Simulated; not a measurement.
# NbB: one crystal by all-electron and frozen-core methods, part 2 of 2

The same cell of NbB is computed with full-potential LAPW, PAW on the default files and all-electron PAW on datasets made for the crystal, to set the results side by side.

DFT PBE; a database cell (COD). «Crystal datasets» are all-electron PAW datasets made for this crystal. The steps go on from the part before.

## (3) PAW on the default files

The input, input.yaml:

```yaml
crystal:
  lattice:
    - [1.649, -4.362, 0.0]
    - [1.649, 4.362, 0.0]
    - [0.0, 0.0, 3.166]
  atoms:
    - { symbol: Nb, position: [0.854, 0.146, 0.75] }
    - { symbol: Nb, position: [0.146, 0.854, 0.25] }
    - { symbol: B, position: [0.556, 0.444, 0.75] }
    - { symbol: B, position: [0.444, 0.556, 0.25] }
kpoints:
  mp_grid: { grid: [13, 13, 13] }
  band_path:
    path:
      - [0.0, 0.0, 0.0]
      - [-0.5, 0.5, 0.0]
      - [-0.2857281063, 0.7142718937, 0.0]
      - [0.2857281063, 0.2857281063, 0.0]
      - [0.0, 0.0, 0.0]
      - [0.0, 0.0, 0.5]
      - [0.2857281063, 0.2857281063, 0.5]
      - [-0.2857281063, 0.7142718937, 0.5]
      - [-0.5, 0.5, 0.5]
    npoints: 8
scf:
  occupations: { method: fermi_dirac, width: 0.03 }
hamiltonian:
  xc: pbe
  pseudopotentials: { kind: paw }
output:
  forces: true
  stress: true
  eigenvalues: true
  efg: { contact_densities: true }
  populations: true
  bader: true
  dos: { projected: true, de: 0.2, e_range: [-14, 8] }
```

What it wrote:

```text
Nb: output.efg is read without spin–orbit coupling, which moves field gradients at and beside such atoms by some per cent and up to a factor of two; PAW files take it under magnetization.noncollinear and magnetization.spin_orbit
Engine: dft
Pseudopotentials: kind: paw
Pseudopotential: Nb, paw, valence charge 13, recommended cutoff 420 eV (normal)
Pseudopotential: B, paw, valence charge 3, recommended cutoff 420 eV (normal)
Functional definition: PBE
  parameter kappa = 0.804
  parameter beta = 0.06672455060314922
  exchange = pbe_x(kappa = kappa, mu = beta*pi^2/3)
  correlation = pbe_c(beta = beta)
Crystal: 4 atoms, lattice volume = 45.546 Å³
Basis set: ecut = 420 eV, 905 PW (Γ), exchange–correlation on 64×64×48 points (8 copies of the dense FFT grid, shifted against one another)
Bands: 20, of which v1, the nominal top of the filled ones, is band 16 counted from 1 (15 counted from 0)
Symmetry: 8 space group operations
Space group: Cmcm (ITA 63), of the structure as read, at distance tolerance 3.6e-5 Å
k-points: 343 of 2197
Non-local potential: Nb, projectors of the file, l = 0: 3, l = 1: 2, l = 2: 2, l = 3: 1
Non-local potential: B, projectors of the file, l = 0: 2, l = 1: 2, l = 2: 1
PAW form: soft (Blöchl's): semilocal exchange-correlation on the pseudo side does not see the compensation charge
PAW one-centre angular grid: Nb, 590 points (default); XC on 64 Gauss nodes
PAW one-centre angular grid: B, 110 points (default); XC on 64 Gauss nodes
Initial density: superposition of atomic densities (neutral atoms: chi_scale 0, normalization atom), corrected by the library's trained network
Initial wavefunctions: pseudopotential atomic-orbital guess
Functional: x = pbe(κ = 0.804, μ = 0.2195149727645171), c = pbe(β = 0.06672455060314922)
SCF iter   1: F=—  HF=-9419.589344 eV  |F-HF|=—  |Δ(HF+E_count)|=         —  Δρ=2.92e-3  dr2=3.76e-3  ethr=1.77e-3  ⟨swp⟩=6.2  Hψ=31126  notcnv=0
preconditioner: auto → Kerker (q_TF=auto, 2.572 Å⁻¹)  [metal: Δε(μ)=0.006 eV  Ē_g=6.449 eV  σ=0.030 eV  W_gap=0.05  n_scr=12 (ndim 8)  ℏωp=22.0 eV  f_vac=0.000  D(μ)=0.92/eV (n_scr^D=2)]
SCF iter   2: F=—  HF=-9419.588571 eV  |F-HF|=—  |Δ(HF+E_count)|=   7.73e-4  Δρ=1.68e-3  dr2=1.15e-3  ethr=1.18e-5  ⟨swp⟩=1.5  Hψ=10273  notcnv=0
SCF iter   3: F=—  HF=-9419.588416 eV  |F-HF|=—  |Δ(HF+E_count)|=   1.55e-4  Δρ=2.01e-4  dr2=1.90e-5  ethr=3.60e-6  ⟨swp⟩=2.0  Hψ=9549  notcnv=0
SCF iter   4: F=—  HF=-9419.588416 eV  |F-HF|=—  |Δ(HF+E_count)|=   2.96e-7  Δρ=4.02e-5  dr2=4.68e-7  ethr=5.94e-8  ⟨swp⟩=2.0  Hψ=9565  notcnv=0
iter 5 did not close the SCF: its close was put off for the readings that it lacked (scf_convergence_deferred on its scf_iter line)
SCF iter   5: F=-9419.588416 eV  HF=-9419.588416 eV  |F-HF|=7.78e-9  |Δ(HF+E_count)|=   2.22e-8  Δρ=8.99e-6  dr2=2.98e-8  ethr=1.46e-9  ⟨swp⟩=2.3  Hψ=11285  notcnv=0
SCF iter   6: F=-9419.588416 eV  HF=-9419.588416 eV  |F-HF|=3.38e-10  |Δ(HF+E_count)|=   2.36e-9  Δρ=1.39e-6  dr2=9.38e-10  ethr=9.32e-11  ⟨swp⟩=2.1  Hψ=21437  notcnv=0
SCF 1 converged in 6 iterations: F = -9419.588416 eV  dr2 = 9.38e-10
NSCF: frozen V_eff on 65 k-points
SCF converged after 6 iterations
Free energy (F): -9419.588416 eV
Harris-Foulkes:  -9419.588416 eV  (|F-HF|=3.38e-10)
Internal energy: -9419.585691 eV  (E = F + TS)
E sigma→0 (E₀):  -9419.587053 eV
Entropy (-TS):   -0.002724 eV (-0.681 meV/atom)
Fermi energy:    17.823094 eV
--- Per-component energies (eV) ---
  E_band       = -86.539521
  E_kinetic    = 889.453516
  E_local      = -1395.665875  (includes V_loc(G=0)·N_el)
  E_nonlocal   = 258.489715
  E_hartree    = 443.354563
  E_xc         = -418.391926
  E_vxc        = -506.334822  (∫ρ·V_xc dr)
  E_paw        = -6303.045604  (= ΣΔE_a)
  E_vpaw       = -219.191216  (= ΣTr[D̂ρ^β])
  E_aug_tail   = 0.000011  (compensation charges beyond the density's cutoff)
  E_ewald      = -2893.780091
  E_smearing   = -0.002724  (= −TS)
  E_closure    = 0.000000  (closes the sum)
  Σ components = -9419.588416   (vs F -9419.588416, Δ=0.00e0)
--- Forces (eV/Å), atoms counted from 1 ---
  atom   1  Nb     0.00000000    -0.12585134     0.00000000
  atom   2  Nb     0.00000000     0.12585134     0.00000000
  atom   3  B      0.00000000    -0.25111510     0.00000000
  atom   4  B      0.00000000     0.25111510     0.00000000
  max |Σ_I F_I| component: 5.55e-17 eV/Å
--- Stress (GPa, compression-positive) ---
        1.650694       0.000000       0.000000
        0.000000       3.445632       0.000000
        0.000000       0.000000       1.171680
  P = ⅓ Tr σ = 2.0893 GPa (20.893 kbar)
--- PAW observables at the nuclei: V_zz in 10²¹ V/m², potentials from the cell's mean, atoms counted from 1 ---
  atom   1  Nb V_zz =    +2.665950   η = 0.1456   by run symmetry: allowed
            electrostatic potential = -6144.260654 V   contact ρ = 540911.432228 e/Å³
  atom   2  Nb V_zz =    +2.665950   η = 0.1456   by run symmetry: allowed
            electrostatic potential = -6144.260654 V   contact ρ = 540911.432228 e/Å³
  atom   3  B  V_zz =    +0.240420   η = 0.8979   by run symmetry: allowed
            electrostatic potential = -335.153410 V   contact ρ = 486.493204 e/Å³
  atom   4  B  V_zz =    +0.240420   η = 0.8979   by run symmetry: allowed
            electrostatic potential = -335.153410 V   contact ρ = 486.493204 e/Å³
--- Band table (eV; the first three rows and the last of 343) ---
  k-point 0: bands = ["-37.0430", "-36.8087", "-13.5581", "-13.1094", "-13.0646", "-12.8270", "-12.6196", "-12.5996", "6.2177", "11.0378", "14.2249", "14.5724", "14.7890", "14.9587", "16.9417", "17.9833", "18.5063", "19.1921", "20.3106", "20.3483"]
  k-point 1: bands = ["-37.0378", "-36.8101", "-13.5437", "-13.1027", "-13.0840", "-12.8284", "-12.6303", "-12.6289", "6.3032", "11.1160", "13.8830", "14.5224", "15.0115", "15.0454", "16.8275", "17.7292", "18.5019", "19.2824", "20.2082", "20.3741"]
  k-point 2: bands = ["-37.0227", "-36.8148", "-13.5019", "-13.1356", "-13.0835", "-12.8329", "-12.7153", "-12.6575", "6.5533", "11.3256", "13.2371", "14.3961", "15.2817", "15.3496", "16.4930", "17.0875", "18.5452", "19.5381", "20.1638", "20.4582"]
  k-point 342: bands = ["-36.8994", "-36.8866", "-13.6138", "-13.5961", "-12.9518", "-12.8965", "-12.6790", "-12.6654", "8.9437", "9.5850", "13.7557", "14.3689", "15.4417", "15.5878", "16.1896", "16.6386", "17.7610", "18.3519", "18.7399", "19.1872"]
--- Löwdin populations: 4 sites ---
  site symbol       q [e]
     0     Nb     12.5212
     1     Nb     12.5212
     2      B      3.4350
     3      B      3.4350
  spilling = 0.002741 (of n_electrons = 32.000000)
--- Bader charges: 4 sites ---
  site symbol  charge [e]  shift [e]
     0     Nb      0.9922     0.0008
     1     Nb      0.9922     0.0008
     2      B     -0.9922     0.0008
     3      B     -0.9922     0.0008
  estimated error of the sums over rays = 7.7e-4 e
```

It took 55 s on 1 thread, shared host.

Read from it: pressure 2.09 GPa; no gap; largest force 0.251 eV/Å; Vzz Nb1 2.67 (η = 0.15), B3 0.24 (η = 0.90) (10²¹ V/m²).

| atom | Bader charge (e) | basin volume (Å³) |
| --- | --- | --- |
| Nb1 | +0.99 | 13.27 |
| B3 | -0.99 | 9.50 |

## (4) All-electron PAW on datasets made for the crystal

Edit input.yaml of step 3 so:

```diff
@@ -28,3 +28,3 @@
   xc: pbe
-  pseudopotentials: { kind: paw }
+  pseudopotentials: { kind: all_electron, datasets: crystal }
 output:
@@ -34,4 +34 @@
   efg: { contact_densities: true }
-  populations: true
-  bader: true
-  dos: { projected: true, de: 0.2, e_range: [-14, 8] }
```

What it wrote (excerpt; [...] marks lines left out):

```text
[...]
Nb: output.efg is read without spin–orbit coupling, which moves field gradients at and beside such atoms by some per cent and up to a factor of two; PAW files take it under magnetization.noncollinear and magnetization.spin_orbit
[...]
[... 1 set-up line as earlier in the session ...]
Pseudopotential: Nb, paw, valence charge 13, recommended cutoff 280 eV (normal), Koelling and Harmon's equation, gaussian nucleus
Pseudopotential: B, paw, valence charge 3, recommended cutoff 280 eV (normal), Koelling and Harmon's equation, gaussian nucleus
[... 1 set-up line as earlier in the session ...]
[...]
Crystal: 4 atoms, lattice volume = 45.546 Å³
Basis set: ecut = 280 eV, 491 PW (Γ), exchange–correlation on 54×54×36 points (8 copies of the dense FFT grid, shifted against one another)
Bands: 20, of which v1, the nominal top of the filled ones, is band 16 counted from 1 (15 counted from 0)
[... 1 set-up line as earlier in the session ...]
[...]
  P = ⅓ Tr σ = 2.0937 GPa (20.937 kbar)
--- PAW observables at the nuclei: V_zz in 10²¹ V/m², potentials from the cell's mean, atoms counted from 1 ---
  atom   1  Nb V_zz =    +2.670369   η = 0.1606   by run symmetry: allowed
            electrostatic potential = -6144.311139 V   contact ρ = 540971.302092 e/Å³
  atom   2  Nb V_zz =    +2.670369   η = 0.1606   by run symmetry: allowed
            electrostatic potential = -6144.311139 V   contact ρ = 540971.302092 e/Å³
  atom   3  B  V_zz =    +0.224628   η = 0.9160   by run symmetry: allowed
            electrostatic potential = -335.212413 V   contact ρ = 486.516560 e/Å³
  atom   4  B  V_zz =    +0.224628   η = 0.9160   by run symmetry: allowed
            electrostatic potential = -335.212413 V   contact ρ = 486.516560 e/Å³
--- Band table (eV; the first three rows and the last of 343) ---
  k-point 0: bands = ["-35.2429", "-35.0087", "-11.7565", "-11.3074", "-11.2632", "-11.0249", "-10.8179", "-10.7981", "8.0199", "12.8381", "16.0257", "16.3730", "16.5897", "16.7592", "18.7429", "19.7853", "20.3079", "20.9943", "22.1118"]
[...]
```

It took 49 s on 1 thread, shared host.

Read from it: pressure 2.09 GPa; no gap; largest force 0.250 eV/Å; Vzz Nb1 2.67 (η = 0.16), B3 0.22 (η = 0.92) (10²¹ V/m²).

| atom | contact density (e/Å³) |
| --- | --- |
| Nb1 | 540971.3 |
| B3 | 486.5166 |

## (5) Comparison

```
          method  pressure (GPa)  largest force (eV/Å)  Vzz Nb1 (10²¹ V/m²)  Vzz B3 (10²¹ V/m²)  SCF cycles, all passes
            LAPW            2.09                 0.250                    –                   –                       9
             PAW            2.09                 0.251                 2.67                0.24                       6
crystal datasets            2.09                 0.250                 2.67                0.22                       9
```

## (6) Results

What follows sums up all 2 parts.

| quantity | value |
| --- | --- |
| pressure | LAPW 2.09, PAW 2.09, crystal datasets 2.09 GPa |
| gap (LAPW) | none |
| largest force | LAPW 0.250, PAW 0.251, crystal datasets 0.250 eV/Å |
| Bader charges (PAW) | Nb1 +0.99, B3 -0.99 e |

In words: The pressure of 2.1 GPa pushes the cell to expand, with the atoms held in place. Bands cross the Fermi level: the crystal is a metal at this level. Nb 4d carries the largest share, 88 %, of the projected states within 0.3 eV of the Fermi level. The projection holds only the free atom's occupied shells (Nb 5s, Nb 4p, Nb 4d, B 2s, B 2p in this range). The field gradient at Nb1, the largest by crystal datasets, is 2.67 by PAW and 2.67 by crystal datasets (10²¹ V/m²), within 5 %. No spin–orbit coupling: at heavy atoms the gradients can be off by tens of per cent for that reason. In pressure, PAW differs from LAPW by less than 0.01 GPa. The forces differ by at most 2 meV/Å in a component, on a largest force of 0.250 eV/Å. The price, with the outputs that each input asks for: 2.4 min for LAPW against 55 s for PAW, about 2.6 to one.
